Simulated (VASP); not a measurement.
The system is LaCoAsO.

```
CELL_PARAMETERS angstrom
4.10518 0.00000 0.00000
0.00000 4.10518 0.00000
0.00000 0.00000 8.24037
ATOMIC_POSITIONS crystal
La 0.50000 0.00000 0.14739
La 0.00000 0.50000 0.85261
As 0.50000 0.00000 0.63082
As 0.00000 0.50000 0.36918
Co 0.50000 0.50000 0.50000
Co 0.00000 0.00000 0.50000
O 0.50000 0.50000 0.00000
O 0.00000 0.00000 0.00000
```

The cell is a database's computed one.

```yaml
Program: VASP 6.6.1
Task: single point
Functional: PBE
Potentials_or_basis: VASP PAW PBE potentials, release 64 (La, As, Co, O)
Cutoff: 520 eV
k_mesh: 7 × 7 × 4
Occupations: fermi-dirac, width 0.05 eV
Spin: collinear spin, ferromagnetic start
Starting_moments: "[0.0, 0.0, 0.0, 0.0, 2.0, 2.0, 0.0, 0.0] μB"
```

On this cell: pressure 0.8 GPa; largest force 0.645 eV/Å; net moment 1.19 μB per cell; site moments La +0.00; As -0.00; Co +0.61; O -0.00 μB; band gap on the k mesh none (metal or under the smearing width).

The same run follows on a disturbed copy (atoms moved at random, drawn with an rms of 0.05 Å):

```
La As Co O
1.0
     4.10518    0.00000    0.00000
     0.00000    4.10518    0.00000
     0.00000    0.00000    8.24037
La As Co O
2 2 2 2
Cartesian
  2.0780 -0.0237 1.2189
  -0.0454 2.0526 7.0058
  2.0614 -0.0165 5.1521
  -0.0072 2.0134 3.0544
  2.0644 2.0361 4.1497
  -0.0023 -0.0285 4.0980
  2.0733 2.0674 0.0619
  0.0655 -0.0045 0.0336
```

Problem. What does the disturbed cell give?

Solution. The energy (extrapolated to zero smearing) moves by +15.0 meV/atom; pressure 1.3 GPa; largest force 1.215 eV/Å; net moment 1.23 μB per cell; site moments La +0.00, -0.00; As +0.00; Co +0.62; O -0.00 μB; band gap on the k mesh none (metal or under the smearing width).

Forces on the atoms (eV/Å):
```
La   0.017  0.182  0.106
La   0.419 -0.027  0.610
As  -0.131 -0.004  1.208
As   0.188  0.150 -0.739
Co  -0.160 -0.007 -0.329
Co   0.124 -0.088  0.099
O    0.006 -0.230 -0.515
O   -0.464  0.022 -0.442
```

Stress tensor (GPa, compression positive):
```
 0.16 -0.03 -0.63
-0.03  1.25  0.10
-0.63  0.10  2.55
```

Caveats: semilocal functionals often make such compounds metallic where correlation or magnetic order opens a gap, which also shifts bond lengths.

Cost: of two timed runs behind this (PBE single point; inputs of 8 atoms), the shorter took 11 min of wall time and the longer 21 min, on one MPI rank of Intel Xeon 6975P-C (Granite Rapids). Launch command: `mpirun -np 1 vasp_std > vasp.out`. The hosts were shared with other jobs.
